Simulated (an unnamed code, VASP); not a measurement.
# One calculation of AlInAs2, two programs

```
Al As In
1.0
     4.20364    0.00000    0.00000
     0.00000    4.20364    0.00000
     0.00000    0.00000   17.90209
Al As In
3 6 3
Direct
  0.00000 0.00000 0.01247
  0.50000 0.50000 0.16667
  0.00000 0.00000 0.32086
  0.00000 0.50000 0.08958
  0.50000 0.00000 0.24375
  0.00000 0.50000 0.39673
  0.50000 0.00000 0.57694
  0.00000 0.50000 0.75640
  0.50000 0.00000 0.93661
  0.50000 0.50000 0.48729
  0.00000 0.00000 0.66667
  0.50000 0.50000 0.84605
```

Alike in both runs: functional PBE; k mesh 8 × 8 × 2; occupations gaussian, width 0.1 eV; no spin polarisation.

The unnamed code relaxed the structure, and its values are those at the end. VASP's run is a single point on that final structure, the one shown.

|  | VASP | unnamed code |
| --- | --- | --- |
| version | VASP 6.6.1 | unnamed code |
| potentials or method | VASP PAW PBE potentials, release 64 (Al, As, In_d) | scalar-relativistic, plane waves, PAW |
| plane-wave cutoff (eV) | 520 | 420 |
| valence electrons in the cell | 78 | 138 |

The unnamed code gave:

```
gap on the k mesh at the Fermi level (eV) : 0.36
least direct gap on the mesh (eV)         : 0.36
pressure (GPa)                            : 0.0
```

Q: Estimate VASP's values.

A: gap on the k mesh at the Fermi level (eV): 0.36; least direct gap on the mesh (eV): 0.36; pressure (GPa): 0.1.

The two sets of potentials don't hold the same shells in valence.

Caveats: spin-orbit coupling is left out, which moves the levels of the heavy elements.

Cost of the runs:

|  | unnamed code | VASP |
| --- | --- | --- |
| wall time | 117 s | not given |
| run on | 4 threads | 1 core |
| processor | Arm Neoverse V2 | Intel Xeon Platinum 8488C (Sapphire Rapids) |
| launch command | `dft run input.yaml --threads 4 --pin off --max-ram 12288MiB --backend cpu --events-out ev --progress --plain --runs-dir out` | `mpirun -np 1 vasp_std > vasp.out` |

Each run was timed once on a host shared with other jobs, which can slow it. The unnamed code's time covers its whole relaxation, of 6 steps. The unnamed code was a development build.
